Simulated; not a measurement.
# ThSi (Pnma): reference runs

Aim: a first look at ThSi with PBE, on the cell as given and on a disturbed one.

All numbers are computed with an electronic-structure code; they aren't measurements. Logs are shortened: lines on timing, memory, paths and dates and some standing lists are left out, and cuts for length are marked.

## 1. The structure

The structure is orthorhombic, space group Pnma (No. 62). Conventional cell: a = 7.880 Å, b = 4.150 Å, c = 5.890 Å, α = 90.00°, β = 90.00°, γ = 90.00°. Th (site symmetry m) has 7 Si at 3.06 to 3.28 Å as nearest neighbours. Si (site symmetry m) has 2 Si at 2.49 Å as nearest neighbours.

## 2. Single point, PBE

input.yaml

```yaml
crystal:
  lattice:
    - [7.88, 0.0, 0.0]
    - [0.0, 4.15, 0.0]
    - [0.0, 0.0, 5.89]
  atoms:
    - { symbol: Th, position: [0.68, 0.25, 0.37] }
    - { symbol: Th, position: [0.32, 0.75, 0.63] }
    - { symbol: Th, position: [0.82, 0.75, 0.87] }
    - { symbol: Th, position: [0.18, 0.25, 0.13] }
    - { symbol: Si, position: [0.53, 0.25, 0.89] }
    - { symbol: Si, position: [0.47, 0.75, 0.11] }
    - { symbol: Si, position: [0.97, 0.75, 0.39] }
    - { symbol: Si, position: [0.03, 0.25, 0.61] }
hamiltonian:
  xc: pbe
  pseudopotentials: { kind: paw }
kpoints:
  mp_grid: { grid: [4, 7, 5] }
scf:
  occupations: { method: fermi_dirac, width: 0.05 }
output:
  forces: true
  stress: true
  eigenvalues: true
```

Potentials or basis: built-in PAW.

The run is started by

```bash
dft run input.yaml --threads 4 --pin off --max-ram 10240MiB --backend cpu --events-out ev --progress --plain --runs-dir out
```

The log of the run:

```text
Warning: RAYON_NUM_THREADS=4 ignored (pool sized by the plan → 4); use --threads N
Engine: dft, aarch64-unknown-linux-gnu
Pseudopotentials: kind: paw
Pseudopotential: Th, paw, valence charge 12, recommended cutoff 420 eV (normal), Th.paw
Pseudopotential: Si, paw, valence charge 4, recommended cutoff 420 eV (normal), Si.paw
Functional definition: PBE
  parameter kappa = 0.804
  parameter beta = 0.06672455060314922
  exchange = pbe_x(kappa = kappa, mu = beta*pi^2/3)
  correlation = pbe_c(beta = beta)
Crystal: 8 atoms, lattice volume = 192.615 Å³
Basis set: ecut = 420 eV, 3745 PW (Γ), exchange–correlation on 108×60×80 points (8 copies of the dense FFT grid, shifted against one another)
Bands: 40, of which v1, the nominal top of the filled ones, is band 32 counted from 1 (31 counted from 0)
Symmetry: 8 space group operations
Space group: Pnma (ITA 62), of the structure as read, at distance tolerance 5.8e-5 Å
k-points: 36 of 140
Non-local potential: Th, projectors of the file, l = 0: 3, l = 1: 2, l = 2: 2, l = 3: 3
Non-local potential: Si, projectors of the file, l = 0: 2, l = 1: 2, l = 2: 2
PAW form: soft (Blöchl's): semilocal exchange-correlation on the pseudo side does not see the compensation charge
PAW one-centre angular grid: Th, 590 points (default); XC on 64 Gauss nodes
PAW one-centre angular grid: Si, 110 points (default); XC on 64 Gauss nodes
Initial density: superposition of atomic densities (neutral atoms: chi_scale 0, normalization atom), corrected by the library's trained network
Initial wavefunctions: pseudopotential atomic-orbital guess
Functional: x = pbe(κ = 0.804, μ = 0.2195149727645171), c = pbe(β = 0.06672455060314922)
SCF iter   1: F=—  HF=-55483.276038 eV  |F-HF|=—  |Δ(HF+E_count)|=         —  Δρ=3.66e-3  dr2=2.21e-2  ethr=1.77e-3  ⟨swp⟩=6.2  Hψ=6930  notcnv=0
preconditioner: auto → Kerker (q_TF=auto, 2.271 Å⁻¹)  [metal: Δε(μ)=0.013 eV  Ē_g=10.398 eV  σ=0.050 eV  W_gap=0.07  n_scr=38 (ndim 8)  ℏωp=20.0 eV  f_vac=0.000  D(μ)=6.91/eV (n_scr^D=52)]
SCF iter   2: F=—  HF=-55483.273174 eV  |F-HF|=—  |Δ(HF+E_count)|=   2.86e-3  Δρ=2.10e-3  dr2=7.72e-3  ethr=3.45e-5  ⟨swp⟩=3.4  Hψ=3081  notcnv=0
SCF iter   3: F=—  HF=-55483.273134 eV  |F-HF|=—  |Δ(HF+E_count)|=   3.98e-5  Δρ=3.06e-4  dr2=3.12e-4  ethr=1.21e-5  ⟨swp⟩=2.7  Hψ=2656  notcnv=0
SCF iter   4: F=—  HF=-55483.273106 eV  |F-HF|=—  |Δ(HF+E_count)|=   2.84e-5  Δρ=1.32e-4  dr2=5.66e-5  ethr=4.87e-7  ⟨swp⟩=2.5  Hψ=2021  notcnv=0
SCF iter   5: F=—  HF=-55483.273058 eV  |F-HF|=—  |Δ(HF+E_count)|=   4.83e-5  Δρ=1.88e-5  dr2=7.97e-7  ethr=8.84e-8  ⟨swp⟩=2.0  Hψ=1898  notcnv=0
SCF iter   6: F=-55483.273058 eV  HF=-55483.273058 eV  |F-HF|=4.70e-9  |Δ(HF+E_count)|=   7.19e-8  Δρ=4.69e-6  dr2=4.38e-8  ethr=1.56e-10  ⟨swp⟩=9.2  Hψ=6968  notcnv=0
SCF 1 converged in 6 iterations: F = -55483.273058 eV  dr2 = 4.38e-8
SCF converged after 6 iterations
Free energy (F): -55483.273058 eV
Harris-Foulkes:  -55483.273058 eV  (|F-HF|=4.70e-9)
Internal energy: -55483.216342 eV  (E = F + TS)
E sigma→0 (E₀):  -55483.244700 eV
Entropy (-TS):   -0.056715 eV (-7.089 meV/atom)
Fermi energy:    13.393526 eV
--- Per-component energies (eV) ---
  E_band       = 14.819323
  E_kinetic    = 1064.261460
  E_local      = -1418.511606  (includes V_loc(G=0)·N_el)
  E_nonlocal   = 731.456667
  E_hartree    = 365.771394
  E_xc         = -1780.142877
  E_vxc        = -902.460332  (∫ρ·V_xc dr)
  E_paw        = -50241.966931  (= ΣΔE_a)
  E_vpaw       = -191.472811  (= ΣTr[D̂ρ^β])
  E_aug_tail   = 0.000025  (compensation charges beyond the density's cutoff)
  E_ewald      = -4204.084473
  E_smearing   = -0.056715  (= −TS)
  E_closure    = 0.000000  (closes the sum)
  Σ components = -55483.273058   (vs F -55483.273058, Δ=0.00e0)
--- Forces (eV/Å), atoms counted from 1 ---
  atom   1  Th     0.03328191    -0.00000000     0.29251504
  atom   2  Th    -0.03328191     0.00000000    -0.29251504
  atom   3  Th    -0.03328191    -0.00000000     0.29251504
  atom   4  Th     0.03328191    -0.00000000    -0.29251504
  atom   5  Si     0.38449634     0.00000000    -0.57285025
  atom   6  Si    -0.38449634     0.00000000     0.57285025
  atom   7  Si    -0.38449634     0.00000000    -0.57285025
  atom   8  Si     0.38449634    -0.00000000     0.57285025
  max |Σ_I F_I| component: 1.11e-16 eV/Å
--- Stress (GPa, compression-positive) ---
        1.275561      -0.000000      -0.000000
       -0.000000       0.350436       0.000000
       -0.000000       0.000000       1.868120
  P = ⅓ Tr σ = 1.1647 GPa (11.647 kbar)
--- Band table (eV; the first three rows and the last of 36) ---
  k-point 0: bands = ["-26.0640", "-26.0205", "-25.9720", "-25.9507", "-4.6398", "-4.5561", "-4.5092", "-4.0926", "-4.0691", "-4.0604", "-3.8648", "-3.7006", "-3.6348", "-3.5691", "-3.5179", "-3.4642", "3.0539", "4.6867", "7.4139", "8.2977", "8.8016", "9.6300", "10.1423", "10.4282", "10.7712", "10.9512", "12.2286", "12.3813", "13.1295", "13.1395", "13.1836", "13.2877", "13.4555", "13.5717", "13.5822", "13.8163", "14.2685", "14.3589", "14.6288", "14.7190"]
  k-point 1: bands = ["-26.0555", "-26.0137", "-25.9812", "-25.9571", "-4.7129", "-4.4915", "-4.3154", "-4.2984", "-4.0296", "-3.9492", "-3.8328", "-3.6944", "-3.6784", "-3.6590", "-3.5524", "-3.5200", "3.2798", "4.5832", "7.5517", "8.1715", "8.9351", "9.6663", "10.3624", "10.5487", "10.6017", "11.0806", "11.5542", "12.5220", "12.6927", "12.8881", "13.0817", "13.3889", "13.4757", "13.5353", "13.6352", "14.1656", "14.2574", "14.3068", "14.5165", "14.8024"]
  k-point 2: bands = ["-26.0330", "-26.0046", "-25.9959", "-25.9742", "-4.6892", "-4.5318", "-4.2913", "-4.0400", "-4.0331", "-3.9243", "-3.8308", "-3.7902", "-3.7482", "-3.6768", "-3.6411", "-3.6235", "3.7927", "4.2799", "7.7979", "7.9319", "9.6228", "9.8205", "10.0758", "10.1388", "10.9289", "11.2208", "11.4019", "11.8744", "12.1413", "12.2642", "13.0044", "13.2881", "13.6961", "13.6975", "14.0630", "14.1456", "14.4930", "14.5477", "14.5797", "14.7106"]
  k-point 35: bands = ["-25.9951", "-25.9951", "-25.9861", "-25.9861", "-4.6048", "-4.6048", "-4.5387", "-4.5387", "-4.0622", "-4.0622", "-3.9524", "-3.9524", "-3.6502", "-3.6502", "-3.6222", "-3.6222", "5.1346", "5.1346", "5.9151", "5.9151", "9.8037", "9.8037", "10.3015", "10.3015", "11.3256", "11.3256", "11.5046", "11.5046", "12.5693", "12.5693", "12.6587", "12.6587", "14.2402", "14.2402", "14.5190", "14.5190", "14.7725", "14.7725", "14.9330", "14.9330"]
```

Wall time 4.9 s (4 threads of Arm Neoverse V2, shared host); peak memory 0.68 GiB.

What came out:

* Free energy: -55483.2731 eV
* Pressure: 1.2 GPa
* Largest force: 0.690 eV/Å
* Band gap on the k mesh: none (metal or under the smearing width)

Forces in eV/Å, atoms in the order of the input:
```
Th   0.033  0.000  0.293
Th  -0.033  0.000 -0.293
Th  -0.033  0.000  0.293
Th   0.033  0.000 -0.293
Si   0.384  0.000 -0.573
Si  -0.384  0.000  0.573
Si  -0.384  0.000 -0.573
Si   0.384  0.000  0.573
```

Levels at points of the mesh, in eV from the Fermi level:
```csv
k point,band 28,band 29,band 30,band 31,band 32,band 33,band 34,band 35,band 36,band 37
"(0.00, 0.00, 0.00)",-1.01,-0.26,-0.25,-0.21,-0.11,0.06,0.18,0.19,0.42,0.88
"(-0.50, 0.00, 0.00)",-1.52,-0.91,-0.91,-0.30,-0.30,0.50,0.50,0.92,0.92,1.03
```

Caveat: spin-orbit coupling is left out, which moves the levels of the heavy elements.

## 3. Single point, PBE (atoms moved at random, drawn with an rms of 0.05 Å)

input.yaml

```yaml
crystal:
  lattice:
    - [7.88, 0.0, 0.0]
    - [0.0, 4.15, 0.0]
    - [0.0, 0.0, 5.89]
  atoms:
    - { symbol: Th, position: [0.674633, 0.25168, 0.368038] }
    - { symbol: Th, position: [0.322513, 0.747563, 0.633537] }
    - { symbol: Th, position: [0.821952, 0.755204, 0.870938] }
    - { symbol: Th, position: [0.178794, 0.254807, 0.127701] }
    - { symbol: Si, position: [0.532168, 0.248049, 0.886753] }
    - { symbol: Si, position: [0.471276, 0.742824, 0.108455] }
    - { symbol: Si, position: [0.968254, 0.760787, 0.385213] }
    - { symbol: Si, position: [0.026208, 0.252339, 0.604265] }
hamiltonian:
  xc: pbe
  pseudopotentials: { kind: paw }
kpoints:
  mp_grid: { grid: [4, 7, 5] }
scf:
  occupations: { method: fermi_dirac, width: 0.05 }
output:
  forces: true
  stress: true
  eigenvalues: true
  write_density: true
  write_potential: true
  elf: true
  volumetric_format: npy
```

Potentials or basis: built-in PAW.

The run is started by

```bash
dft run input.yaml --threads 4 --pin off --max-ram 10240MiB --backend cpu --events-out ev --progress --plain --runs-dir out
```

The log of the run:

```text
Warning: RAYON_NUM_THREADS=4 ignored (pool sized by the plan → 4); use --threads N
[... 9 set-up lines as earlier in the session ...]
Crystal: 8 atoms, lattice volume = 192.615 Å³
Basis set: ecut = 420 eV, 3745 PW (Γ), exchange–correlation on 108×60×80 points (8 copies of the dense FFT grid, shifted against one another)
Bands: 40, of which v1, the nominal top of the filled ones, is band 32 counted from 1 (31 counted from 0)
Symmetry: 1 space group operations
Space group: P1 (ITA 1), of the structure as read, at distance tolerance 5.8e-5 Å
k-points: 71 of 140 (time reversal used)
[... 8 set-up lines as earlier in the session ...]
SCF iter   1: F=—  HF=-55483.238287 eV  |F-HF|=—  |Δ(HF+E_count)|=         —  Δρ=3.61e-3  dr2=2.08e-2  ethr=1.77e-3  ⟨swp⟩=6.0  Hψ=13571  notcnv=0
preconditioner: auto → Kerker (q_TF=auto, 2.271 Å⁻¹)  [metal: Δε(μ)=0.004 eV  Ē_g=10.412 eV  σ=0.050 eV  W_gap=0.02  n_scr=38 (ndim 8)  ℏωp=20.0 eV  f_vac=0.000  D(μ)=7.15/eV (n_scr^D=52)]
SCF iter   2: F=—  HF=-55483.235254 eV  |F-HF|=—  |Δ(HF+E_count)|=   3.03e-3  Δρ=2.07e-3  dr2=7.37e-3  ethr=3.25e-5  ⟨swp⟩=3.5  Hψ=6205  notcnv=0  defer=1
SCF iter   3: F=—  HF=-55483.235344 eV  |F-HF|=—  |Δ(HF+E_count)|=   8.99e-5  Δρ=3.11e-4  dr2=3.22e-4  ethr=1.15e-5  ⟨swp⟩=2.6  Hψ=5156  notcnv=0  defer=1
SCF iter   4: F=—  HF=-55483.235317 eV  |F-HF|=—  |Δ(HF+E_count)|=   2.73e-5  Δρ=1.35e-4  dr2=5.94e-5  ethr=5.02e-7  ⟨swp⟩=2.4  Hψ=3985  notcnv=0  defer=1
SCF iter   5: F=—  HF=-55483.235291 eV  |F-HF|=—  |Δ(HF+E_count)|=   2.57e-5  Δρ=1.95e-5  dr2=8.96e-7  ethr=9.28e-8  ⟨swp⟩=2.0  Hψ=3768  notcnv=0  defer=1
SCF iter   6: F=-55483.235291 eV  HF=-55483.235291 eV  |F-HF|=3.97e-8  |Δ(HF+E_count)|=   5.51e-8  Δρ=5.15e-6  dr2=8.46e-8  ethr=1.56e-10  ⟨swp⟩=14.5  Hψ=23201  notcnv=0
SCF 1 converged in 6 iterations: F = -55483.235291 eV  dr2 = 8.46e-8
SCF converged after 6 iterations
Free energy (F): -55483.235291 eV
Harris-Foulkes:  -55483.235291 eV  (|F-HF|=3.97e-8)
Internal energy: -55483.176803 eV  (E = F + TS)
E sigma→0 (E₀):  -55483.206047 eV
Entropy (-TS):   -0.058488 eV (-7.311 meV/atom)
Fermi energy:    13.396439 eV
--- Per-component energies (eV) ---
  E_band       = 14.889611
  E_kinetic    = 1064.237010
  E_local      = -1417.794230  (includes V_loc(G=0)·N_el)
  E_nonlocal   = 731.496912
  E_hartree    = 365.429229
  E_xc         = -1780.106695
  E_vxc        = -902.416215  (∫ρ·V_xc dr)
  E_paw        = -50241.988214  (= ΣΔE_a)
  E_vpaw       = -191.495287  (= ΣTr[D̂ρ^β])
  E_aug_tail   = 0.000024  (compensation charges beyond the density's cutoff)
  E_ewald      = -4204.450839
  E_smearing   = -0.058488  (= −TS)
  E_closure    = -0.000000  (closes the sum)
  Σ components = -55483.235291   (vs F -55483.235291, Δ=0.00e0)
--- Forces (eV/Å), atoms counted from 1 ---
  atom   1  Th     0.28845618     0.00523270     0.43741853
  atom   2  Th    -0.33289739     0.09148406    -0.56166637
  atom   3  Th    -0.11835706    -0.10329539     0.17751127
  atom   4  Th     0.14870824    -0.08080688    -0.25426308
  atom   5  Si     0.36663442    -0.00859384    -0.50997152
  atom   6  Si    -0.49949348     0.22751725     0.55952467
  atom   7  Si    -0.38587511    -0.21941633    -0.47337217
  atom   8  Si     0.53283264     0.08787904     0.62484163
  max |Σ_I F_I| component: 2.30e-5 eV/Å
--- Stress (GPa, compression-positive) ---
        0.814983      -0.001595       0.101515
       -0.001595       0.386987      -0.162768
        0.101515      -0.162768       2.278182
  P = ⅓ Tr σ = 1.1601 GPa (11.601 kbar)
--- Band table (eV; the first three rows and the last of 71) ---
  k-point 0: bands = ["-26.0660", "-26.0153", "-25.9776", "-25.9463", "-4.6261", "-4.5440", "-4.5090", "-4.1000", "-4.0730", "-4.0670", "-3.8512", "-3.6769", "-3.6497", "-3.5898", "-3.5183", "-3.4731", "3.0591", "4.6721", "7.4099", "8.3092", "8.8225", "9.6494", "10.1675", "10.4400", "10.7730", "10.8985", "12.2644", "12.4034", "13.1331", "13.1701", "13.2238", "13.2802", "13.4529", "13.5664", "13.5914", "13.7601", "14.2112", "14.3839", "14.6489", "14.6872"]
  k-point 1: bands = ["-26.0579", "-26.0091", "-25.9860", "-25.9525", "-4.7079", "-4.4845", "-4.3164", "-4.3010", "-4.0318", "-3.9513", "-3.8211", "-3.6910", "-3.6792", "-3.6708", "-3.5515", "-3.5245", "3.2860", "4.5748", "7.5480", "8.1769", "8.9536", "9.6830", "10.3588", "10.5474", "10.6171", "11.0331", "11.5792", "12.5175", "12.7126", "12.8891", "13.1230", "13.3998", "13.4492", "13.5066", "13.6422", "14.1970", "14.2489", "14.2685", "14.5440", "14.7711"]
  k-point 2: bands = ["-26.0366", "-26.0089", "-25.9922", "-25.9680", "-4.6928", "-4.5417", "-4.2859", "-4.0444", "-4.0250", "-3.9289", "-3.8448", "-3.7999", "-3.7384", "-3.6633", "-3.6360", "-3.6121", "3.7994", "4.2838", "7.7911", "7.9318", "9.6339", "9.8275", "10.0641", "10.1396", "10.9172", "11.2309", "11.3595", "11.8424", "12.1447", "12.2784", "13.0339", "13.2885", "13.6641", "13.7135", "14.0751", "14.1566", "14.4793", "14.5547", "14.5892", "14.7233"]
  k-point 70: bands = ["-26.0080", "-25.9955", "-25.9880", "-25.9692", "-4.5023", "-4.4848", "-4.4307", "-4.4180", "-4.1232", "-4.1119", "-3.9896", "-3.9753", "-3.7524", "-3.7274", "-3.7006", "-3.6833", "5.0254", "5.0560", "5.8563", "5.8598", "9.8705", "9.8890", "10.3386", "10.3611", "11.4083", "11.4329", "11.5558", "11.5995", "12.4691", "12.4838", "12.6556", "12.6946", "14.3958", "14.4188", "14.5213", "14.5444", "14.9919", "15.0161", "15.0430", "15.0567"]
```

It took 18 s on 4 threads of Arm Neoverse V2, shared host; peak memory 0.74 GiB.

What came out:

```yaml
Free_energy: -55483.2353 eV
Pressure: 1.2 GPa
Largest_force: 0.826 eV/Å
Band_gap_on_the_k_mesh: none (metal or under the smearing width)
```

Forces on the atoms (eV/Å):
```
Th   0.288  0.005  0.437
Th  -0.333  0.091 -0.562
Th  -0.118 -0.103  0.178
Th   0.149 -0.081 -0.254
Si   0.367 -0.009 -0.510
Si  -0.499  0.228  0.560
Si  -0.386 -0.219 -0.473
Si   0.533  0.088  0.625
```

Stress tensor (GPa, compression positive):
```
 0.81  0.00  0.10
 0.00  0.39 -0.16
 0.10 -0.16  2.28
```

Caveat: spin-orbit coupling is left out, which moves the levels of the heavy elements.
